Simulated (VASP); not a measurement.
Crystal: YNi2P2.

```
Y Ni P
1.0
    -1.92950    1.92950    4.66600
     1.92950   -1.92950    4.66600
     1.92950    1.92950   -4.66600
Y Ni P
1 2 2
Cartesian
  0.0000 0.0000 0.0000
  1.9295 0.0000 2.3330
  0.0000 1.9295 2.3330
  0.0000 0.0000 5.8325
  0.0000 0.0000 3.4995
```

| Property | Result |
| --- | --- |
| Program | VASP 6.6.1 |
| Task | relaxation of cell and atoms |
| Functional | PBE |
| Dispersion | D4 |
| Potentials or basis | VASP PAW PBE potentials, release 64 (Y_sv, Ni, P) |
| Cutoff | 600 eV |
| k mesh | 7 × 7 × 7 |
| Occupations | fermi-dirac, width 0.05 eV |
| Spin | collinear spin, ferromagnetic start |
| Starting moments | [0.0, 1.0, 1.0, 0.0, 0.0] μB |

At the start: pressure -1.6 GPa; volume 13.90 Å³/atom.

Task: Where does the relaxation end?

Result: Over 7 steps the energy falls by 2.8 meV/atom and the volume is 13.72 Å³/atom (-1.2 %); space group I4/mmm (No. 139, to 0.05 Å); moment 0.00 μB per cell.

The path:
| step | energy change (eV) | largest force (eV/Å) | pressure (GPa) | volume (Å³) |
| --- | --- | --- | --- | --- |
| 1 | 0.0000 | 0.3570 | -1.56 | 69.49 |
| 2 | -0.0109 | 0.1334 | 1.08 | 68.13 |
| 3 | -0.0113 | 0.1694 | 0.77 | 68.32 |
| 4 | -0.0131 | 0.0892 | -0.23 | 68.60 |
| 5 | -0.0134 | 0.0174 | 0.06 | 68.53 |
| 6 | -0.0138 | 0.0025 | 0.06 | 68.58 |
| 7 | -0.0138 | 0.0166 | -0.06 | 68.62 |

Final structure:
```
Y Ni P
1.0
    -1.91757    1.91757    4.66527
     1.91757   -1.91757    4.66527
     1.91757    1.91757   -4.66527
Y Ni P
1 2 2
Direct
  0.00000 0.00000 0.00000
  0.25000 0.75000 0.50000
  0.75000 0.25000 0.50000
  0.62250 0.62250 0.00000
  0.37750 0.37750 0.00000
```

Caveat: pairwise dispersion overbinds metals, which lowers pressure and volume.

Cost: the PBE+D4 cell relaxation behind this (5 atoms in its input) needed 17 min on one MPI rank of Intel Xeon Platinum 8488C (Sapphire Rapids). Launch command: `mpirun -np 1 vasp_std > vasp.out`. The host was shared with other jobs, which can slow a run.
